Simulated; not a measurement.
## Field gradients of K3LuSi2O7 from run to run

Cell of run 1: a structure deposited in the COD, atoms as given.

Space group P6_3/mmc (No. 194); a = 5.7116, c = 13.8883 Å, γ = 120.00°.

```csv
site,Wyckoff,site symmetry,x,y,z
K1,2b,-6m2,0.0000,0.0000,0.2500
K3,4f,3m.,0.3333,0.6667,0.0922
Lu,2a,-3m.,0.0000,0.0000,0.0000
Si,4f,3m.,0.6667,0.3333,0.1317
O13,12k,.m.,0.3596,0.1798,0.0961
O25,2d,-6m2,0.6667,0.3333,0.2500
```

One atom of each set is listed.

Relaxed positions (PBE, cell held):

K1 (0.0000, 0.0000, 0.2500)
K3 (0.3333, 0.6667, 0.0926)
Lu (0.0000, 0.0000, 0.0000)
Si (0.6667, 0.3333, 0.1313)
O13 (0.3539, 0.1769, 0.0955)
O25 (0.6667, 0.3333, 0.2500)

All runs are DFT with the program (plane waves and PAW, scalar-relativistic unless spin–orbit coupling is named, Γ-centred meshes, Fermi–Dirac smearing where given) in this cell.

Run 1: PBE, atoms as given; 420 eV, 5×5×2 k-points, smearing 0.02 eV.
Run 2: PBE, atoms relaxed; 420 eV, 5×5×2 k-points, smearing 0.02 eV.
Run 3: r2SCAN, at the relaxed atoms; 500 eV, 5×5×2 k-points, smearing 0.02 eV.
Run 4: PBE with spin–orbit coupling, at the relaxed atoms; 420 eV, 5×5×2 k-points, smearing 0.02 eV.

| run | K1 V_zz (η) | Lu V_zz (η) | Si V_zz (η) | O13 V_zz (η) | O25 V_zz (η) |
| --- | --- | --- | --- | --- | --- |
| 1 | -3.67 (0.00) | -2.45 (0.00) | 2.83 (0.00) | 4.18 (0.07) | 8.58 (0.00) |
| 2 | -3.95 (0.00) | -3.28 (0.00) | 2.49 (0.00) | 4.65 (0.05) | 8.88 (0.00) |
| 3 | ? | ? | ? | ? | ? |
| 4 | -3.95 (0.00) | -3.24 (0.00) | 2.49 (0.00) | 4.67 (0.05) | 8.88 (0.00) |

V_zz in 10²¹ V/m²; 5 of the 6 sets of like atoms are followed.

**Question.** Estimate the row of run 3.

**Answer.** K1: -4.21 (0.00); Lu: -3.59 (0.00); Si: 2.52 (0.00); O13: 4.54 (0.06); O25: 8.72 (0.00). It lies nearest to run 2, from whose tensors on these sites it differs by 0.32 at most (largest principal value of the difference, on Lu). Taken one at a time, the positions of the atoms (as given or relaxed) move the tensors on these sites by up to 0.83 (largest principal value of the change, on Lu), the functional (r2SCAN with its higher cutoff) by 0.32 (Lu), spin–orbit coupling by 0.04 (Lu).

In runs 1, 3 the atoms aren't at the calculated equilibrium (largest force 1.5, 0.35 eV/Å). The cell isn't the equilibrium one in run 1 (calculated pressure 6 GPa), and the entry's cell may itself be off.

Timing: 4 timed runs behind this (inputs of 26 atoms) took 50 s to 13 min of wall time each, on one thread of Arm Neoverse V2. Launch command: `dft run input.yaml --threads 1 --pin off --max-ram 3072MiB --backend cpu --events-out ev --progress --plain --runs-dir out`. The hosts were shared with other jobs. The program was a development build.
